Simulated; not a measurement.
# InTe (Fm-3m): reference runs

How does InTe come out in PBEsol? The cell is run as given.

Program: an electronic-structure code. These are calculated values, not measurements. Logs are shortened: lines on timing, memory, paths and dates and some standing lists are left out, and cuts for length are marked.

## Step 1: The crystal as given

It takes space group Fm-3m (No. 225, cubic). The conventional cell has a = 6.160 Å, b = 6.160 Å, c = 6.160 Å, α = 90.00°, β = 90.00°, γ = 90.00°. Te (site symmetry m-3m) has 6 In at 3.08 Å as nearest neighbours. Around In (site symmetry m-3m) lie 6 Te at 3.08 Å.

## Step 2: Single point, PBEsol

File input.yaml:

```yaml
crystal:
  lattice:
    - [0.0, 3.08, 3.08]
    - [3.08, 0.0, 3.08]
    - [3.08, 3.08, 0.0]
  atoms:
    - { symbol: Te, position: [0.5, 0.5, 0.5] }
    - { symbol: In, position: [0.0, 0.0, 0.0] }
hamiltonian:
  xc: pbesol
  pseudopotentials: { kind: paw }
kpoints:
  mp_grid: { grid: [8, 8, 8] }
scf:
  occupations: { method: fermi_dirac, width: 0.05 }
output:
  forces: true
  stress: true
  eigenvalues: true
```

Potentials or basis: built-in PAW.

On the command line:

```bash
$ dft run input.yaml --threads 2 --pin off --max-ram 5632MiB --backend cpu --events-out ev --progress --plain --runs-dir out
```

What it wrote:

```text
Warning: RAYON_NUM_THREADS=2 ignored (pool sized by the plan → 2); use --threads N
Engine: dft, x86_64-unknown-linux-gnu
Pseudopotentials: kind: paw
Pseudopotential: Te, paw, valence charge 16, recommended cutoff 420 eV (normal), Te.paw
Pseudopotential: In, paw, valence charge 13, recommended cutoff 420 eV (normal), In.paw
Functional definition: PBEsol
  exchange = pbesol_x
  correlation = pbesol_c
Crystal: 2 atoms, lattice volume = 58.436 Å³
Basis set: ecut = 420 eV, 1139 PW (Γ), exchange–correlation on 60×60×60 points (8 copies of the dense FFT grid, shifted against one another)
Bands: 19, of which v1, the nominal top of the filled ones, is band 15 counted from 1 (14 counted from 0)
Symmetry: 48 space group operations
Space group: Fm-3m (ITA 225), of the structure as read, at distance tolerance 3.9e-5 Å
k-points: 29 of 512
Non-local potential: Te, projectors of the file, l = 0: 2, l = 1: 2, l = 2: 2, l = 3: 2
Non-local potential: In, projectors of the file, l = 0: 2, l = 1: 2, l = 2: 2, l = 3: 2
PAW form: soft (Blöchl's): semilocal exchange-correlation on the pseudo side does not see the compensation charge
PAW frozen core: Te, regenerated for the run's functional, and the local potential with it (the file was generated under x = pbe(κ = 0.804, μ = 0.2195149727645171), c = pbe(β = 0.06672455060314922))
PAW frozen core: In, regenerated for the run's functional, and the local potential with it (the file was generated under x = pbe(κ = 0.804, μ = 0.2195149727645171), c = pbe(β = 0.06672455060314922))
PAW one-centre angular grid: Te, 590 points (default); XC on 64 Gauss nodes
PAW one-centre angular grid: In, 590 points (default); XC on 64 Gauss nodes
Initial density: superposition of atomic densities (neutral atoms: chi_scale 0, normalization atom), corrected by the library's trained network
Initial wavefunctions: pseudopotential atomic-orbital guess
Functional: x = pbesol(κ = 0.804, μ = 0.12345679012345678), c = pbesol(β = 0.046)
SCF iter   1: F=—  HF=-12427.489945 eV  |F-HF|=—  |Δ(HF+E_count)|=         —  Δρ=2.79e-3  dr2=5.39e-3  ethr=1.77e-3  ⟨swp⟩=6.2  Hψ=2866  notcnv=0
preconditioner: auto → none  [insulator: Δε(μ)=0.130 eV  Ē_g=14.265 eV  σ=0.050 eV  W_gap=0.55  n_scr=14 (ndim 8)  ℏωp=21.2 eV  f_vac=0.009  D(μ)=1.33/eV (n_scr^D=8)  ε∞_Penn≈3.2]
SCF iter   2: F=—  HF=-12427.485979 eV  |F-HF|=—  |Δ(HF+E_count)|=   3.97e-3  Δρ=9.00e-4  dr2=3.52e-4  ethr=1.86e-5  ⟨swp⟩=2.0  Hψ=1133  notcnv=0
SCF iter   3: F=—  HF=-12427.486014 eV  |F-HF|=—  |Δ(HF+E_count)|=   3.48e-5  Δρ=3.05e-4  dr2=3.69e-5  ethr=1.22e-6  ⟨swp⟩=2.3  Hψ=940  notcnv=0
SCF iter   4: F=—  HF=-12427.486020 eV  |F-HF|=—  |Δ(HF+E_count)|=   6.27e-6  Δρ=1.12e-4  dr2=5.29e-6  ethr=1.27e-7  ⟨swp⟩=2.0  Hψ=884  notcnv=0
SCF iter   5: F=—  HF=-12427.486022 eV  |F-HF|=—  |Δ(HF+E_count)|=   1.73e-6  Δρ=2.86e-5  dr2=3.96e-7  ethr=1.82e-8  ⟨swp⟩=2.1  Hψ=817  notcnv=0
SCF iter   6: F=-12427.486022 eV  HF=-12427.486022 eV  |F-HF|=7.15e-9  |Δ(HF+E_count)|=   4.73e-8  Δρ=5.63e-6  dr2=1.30e-8  ethr=3.45e-10  ⟨swp⟩=6.1  Hψ=2555  notcnv=0
SCF 1 converged in 6 iterations: F = -12427.486022 eV  dr2 = 1.30e-8
SCF converged after 6 iterations
Free energy (F): -12427.486022 eV
Harris-Foulkes:  -12427.486022 eV  (|F-HF|=7.15e-9)
Internal energy: -12427.475207 eV  (E = F + TS)
E sigma→0 (E₀):  -12427.480614 eV
Entropy (-TS):   -0.010815 eV (-5.408 meV/atom)
Fermi energy:    9.839747 eV
--- Per-component energies (eV) ---
  E_band       = -279.951255
  E_kinetic    = 423.245087
  E_local      = -2320.999962  (includes V_loc(G=0)·N_el)
  E_nonlocal   = 60.344024
  E_hartree    = 1221.383808
  E_xc         = -337.491605
  E_vxc        = -204.757682  (∫ρ·V_xc dr)
  E_paw        = -8667.226206  (= ΣΔE_a)
  E_vpaw       = -680.557279  (= ΣTr[D̂ρ^β])
  E_aug_tail   = -0.000140  (compensation charges beyond the density's cutoff)
  E_ewald      = -2807.340929
  E_core_change = 0.610718  (= ΣΔE_core)
  E_smearing   = -0.010815  (= −TS)
  E_closure    = 0.000000  (closes the sum)
  Σ components = -12427.486022   (vs F -12427.486022, Δ=0.00e0)
--- Forces (eV/Å), atoms counted from 1 ---
  atom   1  Te     0.00000000    -0.00000000    -0.00000000
  atom   2  In    -0.00000000    -0.00000000    -0.00000000
  max |Σ_I F_I| component: 3.85e-29 eV/Å
--- Stress (GPa, compression-positive) ---
        0.145897      -0.000000      -0.000000
       -0.000000       0.145897      -0.000000
       -0.000000      -0.000000       0.145897
  P = ⅓ Tr σ = 0.1459 GPa (1.459 kbar)
--- Band table (eV; the first three rows and the last of 29) ---
  k-point 0: bands = ["-27.2202", "-27.2202", "-27.2165", "-27.2165", "-27.2165", "-4.8848", "-4.8848", "-4.8611", "-4.8611", "-4.8611", "-2.8962", "7.4798", "8.1284", "8.1284", "8.1284", "15.0375", "15.0375", "15.0375", "15.2876"]
  k-point 1: bands = ["-27.2202", "-27.2202", "-27.2164", "-27.2164", "-27.2164", "-4.8891", "-4.8891", "-4.8611", "-4.8576", "-4.8576", "-2.7668", "6.0885", "8.1485", "8.1485", "9.3318", "13.9846", "14.1345", "14.1345", "15.3584"]
  k-point 2: bands = ["-27.2201", "-27.2201", "-27.2163", "-27.2160", "-27.2160", "-4.9011", "-4.9011", "-4.8617", "-4.8478", "-4.8478", "-2.4097", "4.4978", "8.2174", "8.2174", "10.3052", "12.8815", "12.9106", "12.9106", "15.7049"]
  k-point 28: bands = ["-27.2204", "-27.2196", "-27.2159", "-27.2159", "-27.2148", "-5.0312", "-4.8944", "-4.8510", "-4.8510", "-4.8179", "-1.1087", "4.2312", "5.2921", "5.2921", "10.0838", "12.2995", "15.0101", "15.0101", "17.8649"]
```

It took 0.77 s on 2 threads of Intel Xeon 6975P-C (Granite Rapids), shared host; peak memory 0.37 GiB.

What came out:

- Free energy: -12427.4860 eV
- Pressure: 0.1 GPa
- Band gap on the k mesh: none (metal or under the smearing width)

Caveat: the PAW data sets come from PBE, with cores solved anew for the run's functional, which leaves a small shift of forces and pressure.
